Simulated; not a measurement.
**KCl: short molecular dynamics**

The task here is to estimate one member of a computed series from the others.

Method: DFT PBE, scalar-relativistic, plane waves, PAW.

## The structure to begin with

It takes space group Pm-3m (No. 221, cubic). Conventional cell: a = 3.839 Å, b = 3.839 Å, c = 3.839 Å, α = 90.00°, β = 90.00°, γ = 90.00°. K (site symmetry m-3m) is surrounded by 8 Cl at 3.32 Å. Around Cl (site symmetry m-3m) lie 8 K at 3.32 Å.

As a file:

```
CELL_PARAMETERS angstrom
7.67839 0.00000 0.00000
0.00000 -7.67839 0.00000
0.00000 0.00000 -7.67839
ATOMIC_POSITIONS crystal
K 0.00000 0.50000 0.50000
K 0.00000 0.50000 0.00000
K 0.00000 0.00000 0.50000
K 0.00000 0.00000 0.00000
K 0.50000 0.50000 0.50000
K 0.50000 0.50000 0.00000
K 0.50000 0.00000 0.50000
K 0.50000 0.00000 0.00000
Cl 0.25000 0.25000 0.25000
Cl 0.25000 0.25000 0.75000
Cl 0.25000 0.75000 0.25000
Cl 0.25000 0.75000 0.75000
Cl 0.75000 0.25000 0.25000
Cl 0.75000 0.25000 0.75000
Cl 0.75000 0.75000 0.25000
Cl 0.75000 0.75000 0.75000
```

It goes back to an entry of the Materials Project, which need not be the stable form.

No relaxation comes first: the listed cell is the starting point.

The first run:

File input.yaml:

```yaml
crystal:
  lattice:
    - [7.678392, 0.0, 0.0]
    - [0.0, -7.678392, 0.0]
    - [0.0, 0.0, -7.678392]
  atoms:
    - { symbol: K, position: [0.0, 0.5, 0.5] }
    - { symbol: K, position: [0.0, 0.5, 0.0] }
    - { symbol: K, position: [0.0, 0.0, 0.5] }
    - { symbol: K, position: [0.0, 0.0, 0.0] }
    - { symbol: K, position: [0.5, 0.5, 0.5] }
    - { symbol: K, position: [0.5, 0.5, 0.0] }
    - { symbol: K, position: [0.5, 0.0, 0.5] }
    - { symbol: K, position: [0.5, 0.0, 0.0] }
    - { symbol: Cl, position: [0.25, 0.25, 0.25] }
    - { symbol: Cl, position: [0.25, 0.25, 0.75] }
    - { symbol: Cl, position: [0.25, 0.75, 0.25] }
    - { symbol: Cl, position: [0.25, 0.75, 0.75] }
    - { symbol: Cl, position: [0.75, 0.25, 0.25] }
    - { symbol: Cl, position: [0.75, 0.25, 0.75] }
    - { symbol: Cl, position: [0.75, 0.75, 0.25] }
    - { symbol: Cl, position: [0.75, 0.75, 0.75] }
  symmetry: { detect: false }
basis:
  ecutwfc: 420
kpoints:
  mp_grid: { grid: [2, 2, 2], shift: [0.5, 0.5, 0.5] }
hamiltonian:
  xc: pbe
scf:
  occupations: { method: gaussian, width: 0.1 }
output:
  forces: true
  stress: true
  eigenvalues: true
```

Launch:

```
$ dft run input.yaml --threads 4 --pin off --max-ram 5120MiB --backend cpu --events-out ev --progress --plain --runs-dir out
```

Among the steps run: The perfect supercell on the trajectory's mesh; A trajectory at 200 K.

One table of the session follows, with a row left open; its other results are not shown here.

Pair distribution functions g(r) over the second half, up to half the cell's height:

```
r (Å)  Cl-K  K-K
 2.85   0.0  0.0
 2.95   0.5  0.0
 3.05   2.3  0.0
 3.15     ?    ?
 3.25   8.1  0.0
 3.35   7.5  0.0
 3.45   3.8  0.0
 3.55   3.2  0.2
 3.65   1.4  1.4
 3.75   0.5  4.9
```

Q: Estimate the row for r (Å) = 3.15 from the others.

Worked estimate for «Cl-K». A straight line through the neighbours (3.05, 2.3) and (3.25, 8.1) gives 2.3 + (8.1 − 2.3) × (3.15 − 3.05) / (3.25 − 3.05) = 5.2; a parabola fitted to 4 rows on both sides gives 5.6.

**Answer.** Cl-K: 5.3; K-K: 0.0. In «Cl-K» the line misses by -0.1 and the parabola by +0.3.

Caveats from the session: Warnings in the runs' records: symmetry auto disabled, stress scf threshold loose.

Wall time of the runs with 16 atoms in the input, where recorded: PBE single point (2 runs), 3.8 to 49 s each; PBE dynamics run, 87 s. They ran on 4 threads of Arm Neoverse V1. Each time covers all that its run computed. The hosts were shared with other jobs. The program was a development build.
